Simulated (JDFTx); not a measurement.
# TiS2 (P-3m1) in JDFTx: reference runs

How does TiS2 come out in PBE? The cell is run as given and disturbed.

Everything below comes from runs of JDFTx 1.7.0 (patched build). Logs are shortened: lines on timing, memory, paths and dates and some standing lists are left out, and cuts for length are marked. The log counts tension as positive stress, the text compression.

**1. The structure**

It takes space group P-3m1 (No. 164, trigonal). Conventional cell: a = 3.412 Å, b = 3.412 Å, c = 5.695 Å, α = 90.00°, β = 90.00°, γ = 120.00°. Ti (site symmetry -3m) is surrounded by 6 S at 2.43 Å. Around S (site symmetry 3m) lie 3 Ti at 2.43 Å.

**2. Single point, PBE**

File TiS2.in:

```
lattice \
    6.4477455372    -3.2238727686     0.0000000000 \
    0.0000000000     5.5839114323     0.0000000000 \
    0.0000000000     0.0000000000    10.7619902797
coords-type Lattice
ion Ti     0.0000000000     0.0000000000     0.0000000000 1
ion S      0.6666666667     0.3333333333     0.7500000000 1
ion S      0.3333333333     0.6666666667     0.2500000000 1

ion-species pseudo/Ti.upf
ion-species pseudo/S.upf
elec-cutoff 42 336
elec-ex-corr gga-PBE
kpoint-folding 9 9 5
elec-smearing Fermi 0.0018374661
elec-n-bands 18
electronic-SCF nIterations 100 energyDiffThreshold 1e-09
electronic-minimize nIterations 30 energyDiffThreshold 1e-7
converge-empty-states yes
forces-output-coords Cartesian

dump-name run.$VAR
dump End Ecomponents EigStats BandEigs Kpoints Forces Stress ElecDensity Dtot KEdensity
```

Potentials or basis: PseudoDojo-SR-PBE-0.5-standard with smoothed tails.

Run with:

```sh
jdftx -c 1 -i TiS2.in -o TiS2.out
```

The program printed:

```text
*************** JDFTx 1.7.0 (patched build) ***************

Input parsed successfully to the following command list (including defaults):
[... the input with its defaults ...]

---------- Setting up symmetries ----------

Found 24 point-group symmetries of the bravais lattice
Found 12 space-group symmetries with basis
Applied RMS atom displacement 3.0395e-10 bohrs to make symmetries exact.

---------- Initializing the Grid ----------
R =
[      6.44775     -3.22387            0  ]
[            0      5.58391            0  ]
[            0            0       10.762  ]
unit cell volume = 387.471
G =
[   0.974478   0.562615         -0  ]
[          0    1.12523          0  ]
[          0         -0   0.583831  ]
Minimum fftbox size, Smin = [  56  56  92  ]
Chosen fftbox size, S = [  56  56  96  ]

---------- Initializing tighter grid for wavefunction operations ----------
R =
[      6.44775     -3.22387            0  ]
[            0      5.58391            0  ]
[            0            0       10.762  ]
unit cell volume = 387.471
G =
[   0.974478   0.562615         -0  ]
[          0    1.12523          0  ]
[          0         -0   0.583831  ]
Minimum fftbox size, Smin = [  40  40  64  ]
Chosen fftbox size, S = [  40  40  64  ]

---------- Exchange Correlation functional ----------
Initalized PBE GGA exchange.
Initalized PBE GGA correlation.

---------- Setting up pseudopotentials ----------
Width of ionic core gaussian charges (only for fluid interactions / plotting) set to 0

Reading pseudopotential file 'pseudo/Ti.upf':
  'Ti' pseudopotential, 'PBE' functional
  Generated using ONCVPSP code by D. R. Hamann
  12 valence electrons, 4 orbitals, 6 projectors, 1001 radial grid points, with lMax = 2
    3S    l: 0   occupation:  2.0   eigenvalue: -2.301740
    3P    l: 1   occupation:  6.0   eigenvalue: -1.428110
    3D    l: 2   occupation:  2.0   eigenvalue: -0.156511
    4S    l: 0   occupation:  2.0   eigenvalue: -0.164159
  Core radius for overlap checks: 1.61 bohrs.

Reading pseudopotential file 'pseudo/S.upf':
  'S' pseudopotential, 'PBE' functional
  Generated using ONCVPSP code by D. R. Hamann
  6 valence electrons, 2 orbitals, 6 projectors, 1001 radial grid points, with lMax = 2
    3S    l: 0   occupation:  2.0   eigenvalue: -0.634163
    3P    l: 1   occupation:  4.0   eigenvalue: -0.257567
  Core radius for overlap checks: 1.43 bohrs.

Initialized 2 species with 3 total atoms.

Folded 1 k-points by 9x9x5 to 405 k-points.

---------- Setting up k-points, bands, fillings ----------
Reduced to 50 k-points under symmetry.
Computing the number of bands and number of electrons
Calculating initial fillings.
nElectrons:  24.000000   nBands: 18   nStates: 50

----- Setting up reduced wavefunction bases (one per k-point) -----
average nbasis = 5038.832 , ideal nbasis = 5037.406

---------- Setting up ewald sum ----------
Optimum gaussian width for ewald sums = 2.421788 bohr.
Real space sum over 1521 unit cells with max indices [  6  6  4  ]
Reciprocal space sum over 2873 terms with max indices [  6  6  8  ]

---------- Allocating electronic variables ----------
Initializing wave functions:  linear combination of atomic orbitals
Ti pseudo-atom occupations:   s ( 2 2 )  p ( 6 )  d ( 2 )
S pseudo-atom occupations:   s ( 2 )  p ( 4 )
	FillingsUpdate:  mu: +0.228006978  nElectrons: 24.000000
LCAOMinimize: Iter:   0  F: -78.6952771016630805  |grad|_K:  9.682e-03  alpha:  1.000e+00
	FillingsUpdate:  mu: +0.232917219  nElectrons: 24.000000
LCAOMinimize: Iter:   1  F: -78.7971856608207020  |grad|_K:  6.635e-03  alpha:  6.645e-02  linmin: -4.307e-01  cgtest:  8.866e-01
LCAOMinimize: Encountered beta<0, resetting CG.
[... 21 lines of inner loops ...]
LCAOMinimize: Iter:   9  F: -78.8589976470650100  |grad|_K:  3.932e-06  alpha:  5.297e-01  linmin: -1.171e-04  cgtest:  1.234e-05
	FillingsUpdate:  mu: +0.305113272  nElectrons: 24.000000
LCAOMinimize: Iter:  10  F: -78.8589976687732701  |grad|_K:  2.409e-07  alpha:  1.553e-01  linmin: -5.378e-03  cgtest:  8.669e-03
LCAOMinimize: Converged (|Delta F|<1.000000e-06 for 2 iters).

-------- Electronic minimization -----------
Will mix electronic density at each iteration.
	FillingsUpdate:  mu: +0.305113272  nElectrons: 24.000000
	FillingsUpdate:  mu: +0.293353473  nElectrons: 24.000000
SCF: Cycle:  0   F: -78.896188277580464   dF: -3.719e-02   |Residual|: 1.465e-01   |deigs|: 2.852e-02
	FillingsUpdate:  mu: +0.289275674  nElectrons: 24.000000
SCF: Cycle:  1   F: -78.959927507621202   dF: -6.374e-02   |Residual|: 7.997e-02   |deigs|: 5.579e-03
	FillingsUpdate:  mu: +0.282208023  nElectrons: 24.000000
SCF: Cycle:  2   F: -78.952289170004320   dF: +7.638e-03   |Residual|: 7.238e-02   |deigs|: 1.724e-02
	FillingsUpdate:  mu: +0.286316067  nElectrons: 24.000000
SCF: Cycle:  3   F: -78.973079417564435   dF: -2.079e-02   |Residual|: 1.986e-02   |deigs|: 9.288e-03
	FillingsUpdate:  mu: +0.287660540  nElectrons: 24.000000
SCF: Cycle:  4   F: -78.972613781393648   dF: +4.656e-04   |Residual|: 1.014e-02   |deigs|: 1.079e-03
	FillingsUpdate:  mu: +0.287589781  nElectrons: 24.000000
SCF: Cycle:  5   F: -78.973187854147284   dF: -5.741e-04   |Residual|: 2.097e-03   |deigs|: 3.468e-04
	FillingsUpdate:  mu: +0.287684931  nElectrons: 24.000000
SCF: Cycle:  6   F: -78.973201135941238   dF: -1.328e-05   |Residual|: 9.359e-04   |deigs|: 1.381e-04
	FillingsUpdate:  mu: +0.287739370  nElectrons: 24.000000
SCF: Cycle:  7   F: -78.973202374761243   dF: -1.239e-06   |Residual|: 3.363e-04   |deigs|: 6.123e-05
	FillingsUpdate:  mu: +0.287760812  nElectrons: 24.000000
SCF: Cycle:  8   F: -78.973202688596217   dF: -3.138e-07   |Residual|: 1.655e-04   |deigs|: 4.649e-05
	FillingsUpdate:  mu: +0.287760751  nElectrons: 24.000000
SCF: Cycle:  9   F: -78.973202864456297   dF: -1.759e-07   |Residual|: 9.782e-05   |deigs|: 2.381e-05
	FillingsUpdate:  mu: +0.287757572  nElectrons: 24.000000
SCF: Cycle: 10   F: -78.973202920786861   dF: -5.633e-08   |Residual|: 4.976e-05   |deigs|: 1.365e-05
	FillingsUpdate:  mu: +0.287758342  nElectrons: 24.000000
SCF: Cycle: 11   F: -78.973202936486629   dF: -1.570e-08   |Residual|: 1.068e-05   |deigs|: 1.259e-05
	FillingsUpdate:  mu: +0.287758864  nElectrons: 24.000000
SCF: Cycle: 12   F: -78.973202940354000   dF: -3.867e-09   |Residual|: 3.372e-06   |deigs|: 1.145e-05
	FillingsUpdate:  mu: +0.287758661  nElectrons: 24.000000
SCF: Cycle: 13   F: -78.973202941881979   dF: -1.528e-09   |Residual|: 2.916e-06   |deigs|: 1.269e-05
	FillingsUpdate:  mu: +0.287758649  nElectrons: 24.000000
SCF: Cycle: 14   F: -78.973202942426539   dF: -5.446e-10   |Residual|: 2.586e-06   |deigs|: 1.170e-05
	FillingsUpdate:  mu: +0.287758690  nElectrons: 24.000000
SCF: Cycle: 15   F: -78.973202942648996   dF: -2.225e-10   |Residual|: 5.068e-06   |deigs|: 1.328e-05
SCF: Converged (|Delta E|<1.000000e-09 for 2 iters).

Setting wave functions to eigenvectors of Hamiltonian
Converging empty states (this may take a while): |deigs|: 1.135e-04

# Stress tensor in Cartesian coordinates [Eh/a0^3]:
[ -1.79291e-06            0            0  ]
[            0 -1.79291e-06            0  ]
[            0            0 -3.61245e-05  ]

# Ionic positions in lattice coordinates:
ion Ti   0.000000000000000   0.000000000000000   0.000000000000000 1
ion S   0.666666666666667   0.333333333333333   0.750000000000000 1
ion S   0.333333333333333   0.666666666666667   0.250000000000000 1

# Forces in Cartesian coordinates:
force Ti  -0.000000000000000  -0.000000000000000  -0.000000000000000 1
force S  -0.000000000000000  -0.000000000000000   0.002604384299175 1
force S   0.000000000000000   0.000000000000000  -0.002604384299175 1

# Energy components:
   Eewald =      -51.0485373280017427
       EH =       23.3812364301027671
     Eloc =      -73.4876744338536696
      Enl =        3.7406542661500746
      Exc =      -14.9937063790649336
 Exc_core =        2.5317970428244765
       KE =       30.9032124391955776
-------------------------------------
     Etot =      -78.9730179626474467
       TS =        0.0001849800015517
-------------------------------------
        F =      -78.9732029426489959

IonicMinimize: Iter:   0  F: -78.973202942648996  |grad|_K:  1.228e-03
IonicMinimize: None of the convergence criteria satisfied after 0 iterations.

#--- Lowdin population analysis ---
# oxidation-state Ti +0.800
# oxidation-state S -0.326 -0.326

Dumping 'run.eigStats' ...
	eMin: -1.831060 at state 0 ( [ +0.000000 +0.000000 +0.000000 ] spin 0 )
	HOMO: +0.287021 at state 20 ( [ +0.000000 +0.444444 +0.400000 ] spin 0 )
	mu  : +0.287758
	LUMO: +0.287765 at state 1 ( [ +0.000000 +0.000000 +0.200000 ] spin 0 )
	eMax: +0.585291 at state 25 ( [ +0.111111 +0.111111 +0.400000 ] spin 0 )
	HOMO-LUMO gap: +0.000743
	Optical gap  : +0.003523 at state 0 ( [ +0.000000 +0.000000 +0.000000 ] spin 0 )
Done!
```

It took 6 min on 1 thread of Arm Neoverse V1, shared host; peak memory 0.35 GiB.

What came out:

```yaml
Free_energy: -2148.9703 eV
Pressure: 0.4 GPa
Largest_force: 0.134 eV/Å
Band_gap_on_the_k_mesh: none (metal or under the smearing width)
Loewdin_charges: Ti +0.80; S -0.33 e
```

Forces on the atoms (eV/Å):
```
Ti   0.000  0.000  0.000
S    0.000  0.000  0.134
S    0.000  0.000 -0.134
```

**3. Single point, PBE (atoms moved at random, drawn with an rms of 0.05 Å)**

TiS2.in: that of step 2 with these lines changed.

```diff
@@ -5,5 +5,5 @@
 coords-type Lattice
-ion Ti     0.0000000000     0.0000000000     0.0000000000 1
-ion S      0.6666666667     0.3333333333     0.7500000000 1
-ion S      0.3333333333     0.6666666667     0.2500000000 1
+ion Ti     0.0177960000    -0.0027280000    -0.0002240000 1
+ion S      0.6694040000     0.3326510000     0.7494590000 1
+ion S      0.3398290000     0.6595270000     0.2555370000 1
 
@@ -22,2 +22,2 @@
 dump-name run.$VAR
-dump End Ecomponents EigStats BandEigs Kpoints Forces Stress ElecDensity Dtot KEdensity
+dump End Ecomponents EigStats BandEigs Kpoints Forces Stress
```

Potentials or basis: PseudoDojo-SR-PBE-0.5-standard with smoothed tails.

Run with:

```sh
jdftx -c 1 -i TiS2.in -o TiS2.out
```

The program printed:

```text
*************** JDFTx 1.7.0 (patched build) ***************

Input parsed successfully to the following command list (including defaults):
[... the input with its defaults ...]

---------- Setting up symmetries ----------

Found 24 point-group symmetries of the bravais lattice
Found 1 space-group symmetries with basis
Applied RMS atom displacement 0 bohrs to make symmetries exact.

---------- Initializing the Grid ----------
R =
[      6.44775     -3.22387            0  ]
[            0      5.58391            0  ]
[            0            0       10.762  ]
unit cell volume = 387.471
G =
[   0.974478   0.562615         -0  ]
[          0    1.12523          0  ]
[          0         -0   0.583831  ]
Minimum fftbox size, Smin = [  56  56  92  ]
Chosen fftbox size, S = [  56  56  96  ]

---------- Initializing tighter grid for wavefunction operations ----------
R =
[      6.44775     -3.22387            0  ]
[            0      5.58391            0  ]
[            0            0       10.762  ]
unit cell volume = 387.471
G =
[   0.974478   0.562615         -0  ]
[          0    1.12523          0  ]
[          0         -0   0.583831  ]
Minimum fftbox size, Smin = [  40  40  64  ]
Chosen fftbox size, S = [  40  40  64  ]

---------- Exchange Correlation functional ----------
Initalized PBE GGA exchange.
Initalized PBE GGA correlation.

---------- Setting up pseudopotentials ----------
Width of ionic core gaussian charges (only for fluid interactions / plotting) set to 0

Reading pseudopotential file 'pseudo/Ti.upf':
  'Ti' pseudopotential, 'PBE' functional
  Generated using ONCVPSP code by D. R. Hamann
  12 valence electrons, 4 orbitals, 6 projectors, 1001 radial grid points, with lMax = 2
    3S    l: 0   occupation:  2.0   eigenvalue: -2.301740
    3P    l: 1   occupation:  6.0   eigenvalue: -1.428110
    3D    l: 2   occupation:  2.0   eigenvalue: -0.156511
    4S    l: 0   occupation:  2.0   eigenvalue: -0.164159
  Core radius for overlap checks: 1.61 bohrs.

Reading pseudopotential file 'pseudo/S.upf':
  'S' pseudopotential, 'PBE' functional
  Generated using ONCVPSP code by D. R. Hamann
  6 valence electrons, 2 orbitals, 6 projectors, 1001 radial grid points, with lMax = 2
    3S    l: 0   occupation:  2.0   eigenvalue: -0.634163
    3P    l: 1   occupation:  4.0   eigenvalue: -0.257567
  Core radius for overlap checks: 1.43 bohrs.

Initialized 2 species with 3 total atoms.

Folded 1 k-points by 9x9x5 to 405 k-points.

---------- Setting up k-points, bands, fillings ----------
Adding inversion symmetry to k-mesh for non-inversion-symmetric unit cell.
Reduced to 203 k-points under symmetry.
Computing the number of bands and number of electrons
Calculating initial fillings.
nElectrons:  24.000000   nBands: 18   nStates: 203

----- Setting up reduced wavefunction bases (one per k-point) -----
average nbasis = 5038.832 , ideal nbasis = 5037.406

---------- Setting up ewald sum ----------
Optimum gaussian width for ewald sums = 2.421788 bohr.
Real space sum over 1521 unit cells with max indices [  6  6  4  ]
Reciprocal space sum over 2873 terms with max indices [  6  6  8  ]

---------- Allocating electronic variables ----------
Initializing wave functions:  linear combination of atomic orbitals
Ti pseudo-atom occupations:   s ( 2 2 )  p ( 6 )  d ( 2 )
S pseudo-atom occupations:   s ( 2 )  p ( 4 )
	FillingsUpdate:  mu: +0.231886790  nElectrons: 24.000000
LCAOMinimize: Iter:   0  F: -78.6904197706795259  |grad|_K:  4.914e-03  alpha:  1.000e+00
	FillingsUpdate:  mu: +0.234432410  nElectrons: 24.000000
LCAOMinimize: Iter:   1  F: -78.7986840807022304  |grad|_K:  3.290e-03  alpha:  6.782e-02  linmin: -4.561e-01  cgtest:  8.808e-01
LCAOMinimize: Encountered beta<0, resetting CG.
[... 21 lines of inner loops ...]
LCAOMinimize: Iter:   9  F: -78.8585474964898197  |grad|_K:  7.244e-07  alpha:  2.503e-01  linmin:  6.408e-05  cgtest: -1.352e-02
	FillingsUpdate:  mu: +0.305689194  nElectrons: 24.000000
LCAOMinimize: Iter:  10  F: -78.8585475076608162  |grad|_K:  7.850e-07  alpha:  5.810e-01  linmin:  1.119e-05  cgtest:  2.550e-04
LCAOMinimize: Converged (|Delta F|<1.000000e-06 for 2 iters).

-------- Electronic minimization -----------
Will mix electronic density at each iteration.
	FillingsUpdate:  mu: +0.305689194  nElectrons: 24.000000
	FillingsUpdate:  mu: +0.293982227  nElectrons: 24.000000
SCF: Cycle:  0   F: -78.895589433893704   dF: -3.704e-02   |Residual|: 1.473e-01   |deigs|: 2.722e-02
	FillingsUpdate:  mu: +0.289539609  nElectrons: 24.000000
SCF: Cycle:  1   F: -78.959551654266036   dF: -6.396e-02   |Residual|: 8.003e-02   |deigs|: 5.615e-03
	FillingsUpdate:  mu: +0.281889054  nElectrons: 24.000000
SCF: Cycle:  2   F: -78.951066359059197   dF: +8.485e-03   |Residual|: 7.351e-02   |deigs|: 1.760e-02
	FillingsUpdate:  mu: +0.286211804  nElectrons: 24.000000
SCF: Cycle:  3   F: -78.972615779741545   dF: -2.155e-02   |Residual|: 1.983e-02   |deigs|: 9.307e-03
	FillingsUpdate:  mu: +0.287527575  nElectrons: 24.000000
SCF: Cycle:  4   F: -78.972193693646759   dF: +4.221e-04   |Residual|: 9.743e-03   |deigs|: 1.123e-03
	FillingsUpdate:  mu: +0.287431647  nElectrons: 24.000000
SCF: Cycle:  5   F: -78.972716130963192   dF: -5.224e-04   |Residual|: 2.063e-03   |deigs|: 3.242e-04
	FillingsUpdate:  mu: +0.287515991  nElectrons: 24.000000
SCF: Cycle:  6   F: -78.972728458400454   dF: -1.233e-05   |Residual|: 9.311e-04   |deigs|: 1.248e-04
	FillingsUpdate:  mu: +0.287570876  nElectrons: 24.000000
SCF: Cycle:  7   F: -78.972729694052035   dF: -1.236e-06   |Residual|: 3.146e-04   |deigs|: 6.563e-05
	FillingsUpdate:  mu: +0.287591405  nElectrons: 24.000000
SCF: Cycle:  8   F: -78.972730001312783   dF: -3.073e-07   |Residual|: 1.567e-04   |deigs|: 6.328e-05
	FillingsUpdate:  mu: +0.287591480  nElectrons: 24.000000
SCF: Cycle:  9   F: -78.972730168022750   dF: -1.667e-07   |Residual|: 9.619e-05   |deigs|: 3.662e-05
	FillingsUpdate:  mu: +0.287588500  nElectrons: 24.000000
SCF: Cycle: 10   F: -78.972730222326092   dF: -5.430e-08   |Residual|: 4.776e-05   |deigs|: 2.520e-05
	FillingsUpdate:  mu: +0.287589484  nElectrons: 24.000000
SCF: Cycle: 11   F: -78.972730237029509   dF: -1.470e-08   |Residual|: 1.124e-05   |deigs|: 2.198e-05
	FillingsUpdate:  mu: +0.287590068  nElectrons: 24.000000
SCF: Cycle: 12   F: -78.972730240839923   dF: -3.810e-09   |Residual|: 3.523e-06   |deigs|: 1.829e-05
	FillingsUpdate:  mu: +0.287589896  nElectrons: 24.000000
SCF: Cycle: 13   F: -78.972730242285564   dF: -1.446e-09   |Residual|: 3.445e-06   |deigs|: 1.923e-05
	FillingsUpdate:  mu: +0.287589899  nElectrons: 24.000000
SCF: Cycle: 14   F: -78.972730242826827   dF: -5.413e-10   |Residual|: 2.762e-06   |deigs|: 1.576e-05
	FillingsUpdate:  mu: +0.287589902  nElectrons: 24.000000
SCF: Cycle: 15   F: -78.972730243033553   dF: -2.067e-10   |Residual|: 3.705e-06   |deigs|: 1.432e-05
SCF: Converged (|Delta E|<1.000000e-09 for 2 iters).

Setting wave functions to eigenvectors of Hamiltonian
Converging empty states (this may take a while): |deigs|: 1.017e-04

# Stress tensor in Cartesian coordinates [Eh/a0^3]:
[  2.39212e-05 -6.52278e-06   2.0933e-05  ]
[ -6.52278e-06  1.78213e-05 -1.28392e-05  ]
[   2.0933e-05 -1.28392e-05  1.42665e-05  ]

# Ionic positions in lattice coordinates:
ion Ti   0.017796000000000  -0.002728000000000  -0.000224000000000 1
ion S   0.669404000000000   0.332651000000000   0.749459000000000 1
ion S   0.339829000000000   0.659527000000000   0.255537000000000 1

# Forces in Cartesian coordinates:
force Ti  -0.001226026915618  -0.000164629325041   0.004201294720430 1
force S   0.002196317538526  -0.000912771865803   0.004519211411908 1
force S  -0.000970250797117   0.001075816561549  -0.008721082722286 1

# Energy components:
   Eewald =      -51.3500402905521440
       EH =       23.0939298967535507
     Eloc =      -72.8833971985323075
      Enl =        3.7365510014170136
      Exc =      -14.9859749362963726
 Exc_core =        2.5317970343995539
       KE =       30.8845865221394185
-------------------------------------
     Etot =      -78.9725479706712861
       TS =        0.0001822723622661
-------------------------------------
        F =      -78.9727302430335527

IonicMinimize: Iter:   0  F: -78.972730243033553  |grad|_K:  3.703e-03
IonicMinimize: None of the convergence criteria satisfied after 0 iterations.

#--- Lowdin population analysis ---
# oxidation-state Ti +0.803
# oxidation-state S -0.324 -0.331

Dumping 'run.eigStats' ...
	eMin: -1.831102 at state 0 ( [ +0.000000 +0.000000 +0.000000 ] spin 0 )
	HOMO: +0.287373 at state 1 ( [ +0.000000 +0.000000 +0.200000 ] spin 0 )
	mu  : +0.287589
	LUMO: +0.287772 at state 185 ( [ +0.444444 -0.444444 +0.400000 ] spin 0 )
	eMax: +0.586728 at state 110 ( [ +0.222222 -0.111111 +0.400000 ] spin 0 )
	HOMO-LUMO gap: +0.000398
	Optical gap  : +0.001918 at state 0 ( [ +0.000000 +0.000000 +0.000000 ] spin 0 )
Done!
```

It took 24 min on 1 thread of Arm Neoverse V1, shared host; peak memory 1.2 GiB.

Results:

```
Free energy            : -2148.9575 eV
Pressure               : -0.5 GPa
Largest force          : 0.455 eV/Å
Band gap on the k mesh : none (metal or under the smearing width)
Loewdin charges        : Ti +0.80; S -0.32, -0.33 e
```

Forces on the atoms (eV/Å):
```
Ti  -0.063 -0.008  0.216
S    0.113 -0.047  0.232
S   -0.050  0.055 -0.448
```

Stress tensor (GPa, compression positive):
```
-0.70  0.19 -0.62
 0.19 -0.52  0.38
-0.62  0.38 -0.42
```
